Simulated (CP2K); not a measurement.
# YSb (Fm-3m) in CP2K: notebook, part 2 of 2

CP2K 2026.2. Earlier steps stand in the parts before.

## (3) Atomic charges, PBEsol

Input file ysb_charges.inp:

```
&GLOBAL
  PROJECT ysb_charges
  RUN_TYPE ENERGY_FORCE
  PRINT_LEVEL LOW
&END GLOBAL
&FORCE_EVAL
  METHOD QS
  STRESS_TENSOR ANALYTICAL
  &DFT
    BASIS_SET_FILE_NAME BASIS_MOLOPT_UZH
    POTENTIAL_FILE_NAME POTENTIAL_UZH
    &MGRID
      CUTOFF 450
      REL_CUTOFF 60
      NGRIDS 4
    &END MGRID
    &QS
      METHOD GPW
      EPS_DEFAULT 1.0E-10
    &END QS
    &KPOINTS
      SCHEME MONKHORST-PACK 8 8 8
      GAMMA_CENTERED T
      SYMMETRY T
      SYMMETRY_BACKEND SPGLIB
    &END KPOINTS
    &SCF
      SCF_GUESS ATOMIC
      EPS_SCF 1.0E-6
      MAX_SCF 100
      ADDED_MOS 13
      CHOLESKY OFF
      EPS_EIGVAL 1.0E-7
      &DIAGONALIZATION ON
        ALGORITHM STANDARD
      &END DIAGONALIZATION
      &MIXING ON
        METHOD BROYDEN_MIXING
        ALPHA 0.4
        BETA 1.5
        NBUFFER 8
      &END MIXING
      &SMEAR ON
        METHOD FERMI_DIRAC
        ELECTRONIC_TEMPERATURE [K] 580.226
      &END SMEAR
    &END SCF
    &XC
      &XC_FUNCTIONAL
        &GGA_X_PBE_SOL
        &END GGA_X_PBE_SOL
        &GGA_C_PBE_SOL
        &END GGA_C_PBE_SOL
      &END XC_FUNCTIONAL
    &END XC
    &PRINT
      &KPOINTS ON
      &END KPOINTS
      &MULLIKEN ON
      &END MULLIKEN
      &MO ON
        ENERGIES T
        OCCUPATION_NUMBERS T
        &EACH
          QS_SCF 0
        &END EACH
        ADD_LAST NUMERIC
      &END MO
      &LOWDIN ON
      &END LOWDIN
      &HIRSHFELD ON
        SHAPE_FUNCTION GAUSSIAN
      &END HIRSHFELD
      &VORONOI ON
        VORONOI_RADII VDW
      &END VORONOI
    &END PRINT
  &END DFT
  &SUBSYS
    &CELL
      ABC 4.3769909755 4.3769909756 4.3769909756
      ALPHA_BETA_GAMMA 59.9999999998 59.9999999998 60.0000000000
      PERIODIC XYZ
    &END CELL
    &COORD
      Sb  0.0000000000 0.0000000000 0.0000000000
      Y   4.3769909756 2.5270569180 1.7868990832
    &END COORD
    &KIND Sb
      BASIS_SET TZVP-MOLOPT-PBE-GTH-q5
      POTENTIAL GTH-PBE-q5
    &END KIND
    &KIND Y
      BASIS_SET TZVP-MOLOPT-PBE-GTH-q11
      POTENTIAL GTH-PBE-q11
    &END KIND
    &PRINT
      &ATOMIC_COORDINATES ON
      &END ATOMIC_COORDINATES
      &CELL ON
      &END CELL
    &END PRINT
  &END SUBSYS
  &PRINT
    &FORCES ON
    &END FORCES
    &STRESS_TENSOR ON
    &END STRESS_TENSOR
  &END PRINT
&END FORCE_EVAL
```

Potentials or basis: POTENTIAL_UZH Sb GTH-PBE-q5, Y GTH-PBE-q11; TZVP-MOLOPT-PBE-GTH basis.

Started as:

```sh
> OMP_NUM_THREADS=1 cp2k.psmp -i ysb_charges.inp -o ysb_charges.out
```

ysb_charges.out:

```text

 CP2K| version string:                                       CP2K version 2026.2
 CP2K| Input file name                                           ysb_charges.inp

 GLOBAL| Force Environment number                                              1
 GLOBAL| Basis set file name                                    BASIS_MOLOPT_UZH
 GLOBAL| Potential file name                                       POTENTIAL_UZH
 GLOBAL| MM Potential file name                                     MM_POTENTIAL
 GLOBAL| Coordinate file name                                      __STD_INPUT__
 GLOBAL| Method name                                                        CP2K
 GLOBAL| Project name                                                ysb_charges
 GLOBAL| Run type                                                   ENERGY_FORCE
 GLOBAL| FFT library                                                       FFTW3
[... 8 lines left out ...]
 GLOBAL| CPU model name                                                  UNKNOWN

 CELL| Volume [angstrom^3]:                                            59.294165
 CELL| Vector a [angstrom]:       4.377     0.000     0.000   |a| =     4.376991
 CELL| Vector b [angstrom]:       2.188     3.791     0.000   |b| =     4.376991
[... 564 lines left out ...]
       1     Sb       1          3.912984                              1.087016
       2     Y        2         12.087016                             -1.087016
 # Total charge                             16.000000                 -0.000000

 ENERGY| Total FORCE_EVAL ( QS ) energy [hartree]            -43.725966135035620

 FORCES| Atomic forces [hartree/bohr]
 FORCES|   Atom     x               y               z               |f|
 FORCES|      1  6.65661566E-12 -9.88946047E-13  7.14906735E-12   9.81823356E-12
 FORCES|      2 -1.88473092E-09  3.25926008E-10 -1.96661073E-09   2.74335491E-09
 FORCES| Sum    -1.87807431E-09  3.24937062E-10 -1.95946166E-09
 FORCES| Total atomic force                                       2.73353932E-09

 STRESS| Analytical stress tensor [bar]
 STRESS|                        x                   y                   z
 STRESS|      x       -9.71644133099E+03   1.90161505213E-02   1.25705007716E-02
 STRESS|      y        1.90161505213E-02  -9.71644642656E+03   1.30569603385E-02
 STRESS|      z        1.25705007716E-02   1.30569603385E-02  -9.71643577755E+03
 STRESS| 1/3 Trace                                            -9.71644117837E+03
 STRESS| Determinant                                          -9.17321721944E+11

 STRESS| Eigenvectors and eigenvalues of the analytical stress tensor [bar]
 STRESS|                        1                   2                   3
 STRESS| Eigenvalues  -9.71646319152E+03  -9.71644901454E+03  -9.71641132904E+03
 STRESS|      x          -0.627065734619     -0.504955100530      0.593134816813
 STRESS|      y           0.774697159769     -0.324649788132      0.542629547400
 STRESS|      z          -0.081442465046      0.799764253711      0.594764040080
```

Hardware: 1 thread of Arm Neoverse V2, shared host.

Results:

| Quantity | Value |
| --- | --- |
| Free energy | -1189.8440 eV |
| Pressure | -1.0 GPa |
| Band gap on the k mesh | none (metal or under the smearing width) |
| Mulliken charges | Sb -0.86; Y +0.86 e |
| Hirshfeld charges | Sb +0.94; Y -0.94 e |
| Voronoi charges | Sb -0.15; Y +0.15 e |

Caveat: Hirshfeld charges from Gaussian shapes aren't those from atomic densities; Mulliken charges move with the basis; the potentials were made for another functional, which shifts forces and pressure; the basis of atomic orbitals isn't converged, which shifts pressures, moduli and gaps. Spin-orbit coupling is left out, which matters for the levels of Sb.

## (4) Atomic charges, PBEsol

ysb_charges.inp: that of step 3 with these lines changed.

```diff
@@ -89,3 +89,3 @@
     &KIND Sb
-      BASIS_SET TZVP-MOLOPT-PBE-GTH-q5
+      BASIS_SET TZV2P-MOLOPT-PBE-GTH-q5
       POTENTIAL GTH-PBE-q5
@@ -93,3 +93,3 @@
     &KIND Y
-      BASIS_SET TZVP-MOLOPT-PBE-GTH-q11
+      BASIS_SET TZV2P-MOLOPT-PBE-GTH-q11
       POTENTIAL GTH-PBE-q11
```

Potentials or basis: POTENTIAL_UZH Sb GTH-PBE-q5, Y GTH-PBE-q11; TZV2P-MOLOPT-PBE-GTH basis.

Started as:

```sh
> OMP_NUM_THREADS=1 cp2k.psmp -i ysb_charges.inp -o ysb_charges.out
```

Hardware: 1 thread of Arm Neoverse V2, shared host.

The run converged. Its results:

```yaml
Free_energy: -1189.8711 eV
Pressure: -1.0 GPa
Band_gap_on_the_k_mesh: none (metal or under the smearing width)
Mulliken_charges: Sb -1.01; Y +1.01 e
Hirshfeld_charges: Sb +0.94; Y -0.94 e
Voronoi_charges: Sb -0.15; Y +0.15 e
```

Levels at points of the mesh, in eV from the Fermi level:
| k point | band 5 | band 6 | band 7 | band 8 | band 9 | band 10 | band 11 | band 12 |
| --- | --- | --- | --- | --- | --- | --- | --- | --- |
| (0.00, 0.00, 0.00) | -9.79 | 0.79 | 0.79 | 0.79 | 1.05 | 1.05 | 1.05 | 1.68 |
| (0.00, 0.00, 0.50) | -8.30 | -4.21 | -1.77 | -1.77 | 2.96 | 2.96 | 3.21 | 3.30 |
| (0.00, 0.50, 0.50) | -8.62 | -2.88 | -0.70 | -0.70 | -0.53 | 2.54 | 2.84 | 3.61 |

Caveat: Hirshfeld charges from Gaussian shapes aren't those from atomic densities; Mulliken charges move with the basis; the potentials were made for another functional, which shifts forces and pressure; the basis of atomic orbitals isn't converged, which shifts pressures, moduli and gaps.

## (5) Overview

| potentials or basis | gap on the mesh (eV) | pressure (GPa) |
| --- | --- | --- |
| GTH_POTENTIALS Sb GTH-PBE-q5, Y GTH-PBE-q11; TZVP-MOLOPT-SR-GTH basis | none | -0.9 |
| POTENTIAL_UZH Sb GTH-PBE-q5, Y GTH-PBE-q11; TZVP-MOLOPT-PBE-GTH basis | none | -1.0 |
| POTENTIAL_UZH Sb GTH-PBE-q5, Y GTH-PBE-q11; TZV2P-MOLOPT-PBE-GTH basis | none | -1.0 |

Alike in all rows: task atomic charges; level PBEsol; no spin polarisation; cell as given; k mesh 8 × 8 × 8; smearing fermi-dirac 0.05 eV.

Caveats: the potentials were made for another functional, which shifts forces and pressure; the basis of atomic orbitals isn't converged, which shifts pressures, moduli and gaps.

Total energies depend on the potentials used, so only differences within one code and one set of settings carry meaning.
